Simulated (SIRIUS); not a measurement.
**TiPd in SIRIUS: convergence with gk cutoff**

Input of the first run (gk cutoff 2.02 1/bohr); the others differ in this setting and in those tied to it:

sirius.json

```json
{
  "control": {
    "processing_unit": "cpu",
    "std_evp_solver_name": "lapack",
    "gen_evp_solver_name": "lapack",
    "verbosity": 2,
    "print_forces": true,
    "ortho_rf": true,
    "use_second_variation": true,
    "rmt_max": 3.0,
    "num_bands_to_print": 24,
    "save_wf": true
  },
  "parameters": {
    "electronic_structure_method": "full_potential_lapwlo",
    "xc_functionals": ["XC_LDA_X", "XC_LDA_C_PW"],
    "core_relativity": "dirac",
    "valence_relativity": "iora",
    "num_fv_states": 26,
    "smearing": "fermi_dirac",
    "smearing_width": 0.0018374661,
    "pw_cutoff": 20,
    "gk_cutoff": 2.02,
    "lmax_apw": 10,
    "lmax_rho": 8,
    "lmax_pot": 8,
    "num_mag_dims": 0,
    "auto_rmt": 0,
    "ngridk": [8, 8, 8],
    "shiftk": [0, 0, 0],
    "num_dft_iter": 80,
    "energy_tol": 1e-07,
    "density_tol": 1e-05,
    "use_symmetry": true
  },
  "settings": {"tol_ne": 1e-10},
  "iterative_solver": {"type": "exact"},
  "mixer": {"type": "anderson", "beta": 0.5, "max_history": 8},
  "unit_cell": {
    "lattice_vectors": [[6.0093290763, 0.0, 0.0], [0.0, 6.0093290763, 0.0], [0.0, 0.0, 6.0093290763]],
    "atom_types": ["Pd", "Ti"],
    "atom_files": {"Pd": "Pd.json", "Ti": "Ti.json"},
    "atoms": {"Pd": [[-0.01247, 0.003469, 0.002285]], "Ti": [[0.511277, 0.499844, 0.500919]]}
  }
}
```

File Pd.json:

```json
{
  "name": "palladium",
  "symbol": "Pd",
  "number": 46,
  "mass": 106.42,
  "rmin": 1e-06,
  "rmt": 2.54,
  "nrmt": 800,
  "rinf": 14.72,
  "core": "1s2s2p3s3p3d",
  "valence": [
    {"basis": [{"enu": 0.11, "dme": 0, "n": 0, "auto": 0}, {"enu": 0.11, "dme": 1, "n": 0, "auto": 0}]},
    {"l": 0, "n": 1, "basis": [{"enu": 0.21, "dme": 0, "n": 0, "auto": 0}]},
    {"l": 1, "n": 2, "basis": [{"enu": 0.21, "dme": 0, "n": 0, "auto": 0}]},
    {"l": 2, "n": 3, "basis": [{"enu": 0.21, "dme": 0, "n": 0, "auto": 0}]},
    {"l": 3, "n": 4, "basis": [{"enu": 0.21, "dme": 0, "n": 0, "auto": 0}]}
  ],
  "lo": [
    {"l": 0, "basis": [{"enu": 0.21, "dme": 0, "n": 0, "auto": 0}, {"enu": 0.21, "dme": 1, "n": 0, "auto": 0}]},
    {"l": 0, "basis": [{"enu": -2.76, "dme": 0, "n": 4, "auto": 1}, {"enu": -2.76, "dme": 1, "n": 4, "auto": 1}]},
    {"l": 0, "basis": [{"enu": -2.76, "dme": 1, "n": 4, "auto": 1}, {"enu": 0.21, "dme": 0, "n": 0, "auto": 0}]},
    {"l": 0, "basis": [{"enu": 0.21, "dme": 0, "n": 0, "auto": 0}, {"enu": 2.69, "dme": 0, "n": 0, "auto": 0}]},
    {"l": 1, "basis": [{"enu": 0.21, "dme": 0, "n": 0, "auto": 0}, {"enu": 0.21, "dme": 1, "n": 0, "auto": 0}]},
    {
      "l": 1,
      "basis": [{"enu": -1.5149, "dme": 0, "n": 4, "auto": 1}, {"enu": -1.5149, "dme": 1, "n": 4, "auto": 1}]
    },
    {
      "l": 1,
      "basis": [{"enu": -1.5149, "dme": 1, "n": 4, "auto": 1}, {"enu": 0.21, "dme": 0, "n": 0, "auto": 0}]
    },
    {"l": 1, "basis": [{"enu": 0.21, "dme": 0, "n": 0, "auto": 0}, {"enu": 3.062, "dme": 0, "n": 0, "auto": 0}]},
    {"l": 2, "basis": [{"enu": 0.21, "dme": 0, "n": 0, "auto": 0}, {"enu": 0.21, "dme": 1, "n": 0, "auto": 0}]},
    {"l": 2, "basis": [{"enu": 0.21, "dme": 1, "n": 0, "auto": 0}, {"enu": 0.21, "dme": 2, "n": 0, "auto": 0}]},
    {"l": 2, "basis": [{"enu": 0.21, "dme": 0, "n": 0, "auto": 0}, {"enu": 2.628, "dme": 0, "n": 0, "auto": 0}]},
    {"l": 3, "basis": [{"enu": 0.21, "dme": 0, "n": 0, "auto": 0}, {"enu": 0.21, "dme": 1, "n": 0, "auto": 0}]},
    {"l": 3, "basis": [{"enu": 0.21, "dme": 0, "n": 0, "auto": 0}, {"enu": 2.907, "dme": 0, "n": 0, "auto": 0}]}
  ],
  "free_atom": [... radial grid and density of the free atom, the start of the SCF ...]
}
```

Ti.json

```json
{
  "name": "titanium",
  "symbol": "Ti",
  "number": 22,
  "mass": 47.867,
  "rmin": 1e-06,
  "rmt": 2.4,
  "nrmt": 800,
  "rinf": 17.51,
  "core": "1s2s2p",
  "valence": [
    {"basis": [{"enu": 0.11, "dme": 0, "n": 0, "auto": 0}, {"enu": 0.11, "dme": 1, "n": 0, "auto": 0}]},
    {"l": 0, "n": 1, "basis": [{"enu": 0.21, "dme": 0, "n": 0, "auto": 0}]},
    {"l": 1, "n": 2, "basis": [{"enu": 0.21, "dme": 0, "n": 0, "auto": 0}]},
    {"l": 2, "n": 3, "basis": [{"enu": 0.21, "dme": 0, "n": 0, "auto": 0}]},
    {"l": 3, "n": 4, "basis": [{"enu": 0.21, "dme": 0, "n": 0, "auto": 0}]}
  ],
  "lo": [
    {"l": 0, "basis": [{"enu": 0.21, "dme": 0, "n": 0, "auto": 0}, {"enu": 0.21, "dme": 1, "n": 0, "auto": 0}]},
    {
      "l": 0,
      "basis": [{"enu": -1.9103, "dme": 0, "n": 3, "auto": 1}, {"enu": -1.9103, "dme": 1, "n": 3, "auto": 1}]
    },
    {
      "l": 0,
      "basis": [{"enu": -1.9103, "dme": 1, "n": 3, "auto": 1}, {"enu": 0.21, "dme": 0, "n": 0, "auto": 0}]
    },
    {"l": 0, "basis": [{"enu": 0.21, "dme": 0, "n": 0, "auto": 0}, {"enu": 2.9878, "dme": 0, "n": 0, "auto": 0}]},
    {"l": 1, "basis": [{"enu": 0.21, "dme": 0, "n": 0, "auto": 0}, {"enu": 0.21, "dme": 1, "n": 0, "auto": 0}]},
    {
      "l": 1,
      "basis": [{"enu": -1.0503, "dme": 0, "n": 3, "auto": 1}, {"enu": -1.0503, "dme": 1, "n": 3, "auto": 1}]
    },
    {
      "l": 1,
      "basis": [{"enu": -1.0503, "dme": 1, "n": 3, "auto": 1}, {"enu": 0.21, "dme": 0, "n": 0, "auto": 0}]
    },
    {"l": 1, "basis": [{"enu": 0.21, "dme": 0, "n": 0, "auto": 0}, {"enu": 3.4044, "dme": 0, "n": 0, "auto": 0}]},
    {"l": 2, "basis": [{"enu": 0.21, "dme": 0, "n": 0, "auto": 0}, {"enu": 0.21, "dme": 1, "n": 0, "auto": 0}]},
    {"l": 2, "basis": [{"enu": 0.21, "dme": 1, "n": 0, "auto": 0}, {"enu": 0.21, "dme": 2, "n": 0, "auto": 0}]},
    {"l": 2, "basis": [{"enu": 0.21, "dme": 0, "n": 0, "auto": 0}, {"enu": 2.9183, "dme": 0, "n": 0, "auto": 0}]},
    {"l": 3, "basis": [{"enu": 0.21, "dme": 0, "n": 0, "auto": 0}, {"enu": 0.21, "dme": 1, "n": 0, "auto": 0}]},
    {"l": 3, "basis": [{"enu": 0.21, "dme": 0, "n": 0, "auto": 0}, {"enu": 3.2308, "dme": 0, "n": 0, "auto": 0}]}
  ],
  "free_atom": [... radial grid and density of the free atom, the start of the SCF ...]
}
```

The input sirius_start.json:

```json
{
  "control": {
    "processing_unit": "cpu",
    "std_evp_solver_name": "lapack",
    "gen_evp_solver_name": "lapack",
    "verbosity": 1,
    "print_forces": false,
    "ortho_rf": true,
    "use_second_variation": true,
    "rmt_max": 3.0,
    "num_bands_to_print": 24,
    "save_wf": false
  },
  "parameters": {
    "electronic_structure_method": "full_potential_lapwlo",
    "xc_functionals": ["XC_LDA_X", "XC_LDA_C_PW"],
    "core_relativity": "dirac",
    "valence_relativity": "iora",
    "num_fv_states": 26,
    "smearing": "fermi_dirac",
    "smearing_width": 0.0055123983,
    "pw_cutoff": 20,
    "gk_cutoff": 1.61,
    "lmax_apw": 10,
    "lmax_rho": 8,
    "lmax_pot": 8,
    "num_mag_dims": 0,
    "auto_rmt": 0,
    "ngridk": [3, 3, 3],
    "shiftk": [0, 0, 0],
    "num_dft_iter": 30,
    "energy_tol": 0.01,
    "density_tol": 0.05,
    "use_symmetry": true
  },
  "settings": {"tol_ne": 1e-10},
  "iterative_solver": {"type": "exact"},
  "mixer": {"type": "anderson", "beta": 0.5, "max_history": 8},
  "unit_cell": {
    "lattice_vectors": [[6.0093290763, 0.0, 0.0], [0.0, 6.0093290763, 0.0], [0.0, 0.0, 6.0093290763]],
    "atom_types": ["Pd", "Ti"],
    "atom_files": {"Pd": "Pd.json", "Ti": "Ti.json"},
    "atoms": {"Pd": [[-0.01247, 0.003469, 0.002285]], "Ti": [[0.511277, 0.499844, 0.500919]]}
  }
}
```

Potentials or basis: all-electron FP-LAPW, apw+lo standard.

The run is started by

```console
$ OMP_NUM_THREADS=1 sirius.scf --input=sirius_start.json --output=start.json
$ OMP_NUM_THREADS=1 sirius.scf --input=sirius.json --output=output.json --task=1
```

The cell isn't the ideal one: atoms moved at random.

Hardware: 1 thread of Intel(R) Xeon(R) 6975P-C (Granite Rapids), on a shared host.

| gk cutoff | energy less the tightest run, at zero smearing (meV/atom) | largest force (eV/Å) | SCF cycles | CPU time (s) | peak memory (GiB) |
| --- | --- | --- | --- | --- | --- |
| 2.02 1/bohr | 2577.03 | 0.236 | 10 | 55 | 0.55 |
| 2.38 1/bohr | 956.92 | 0.165 | 10 | 60 | 0.61 |
| 2.75 1/bohr | 272.89 | 0.191 | 10 | 74 | 0.69 |
| 3.12 1/bohr | 66.95 | 0.171 | 10 | 89 | 0.77 |
| 3.48 1/bohr | 16.39 | 0.170 | 10 | 110 | 0.88 |
| 3.85 1/bohr | 3.12 | 0.172 | 10 | 170 | 1.2 |
| 4.22 1/bohr | 0.00 | 0.173 | 10 | 260 | 1.5 |

Against the tightest run, the largest force stays within 0.005 eV/Å from 3.12 1/bohr on. Not settled before the last step: the energy (to 1 meV/atom). The tightest run that finished is the yardstick and may itself not be fully converged.
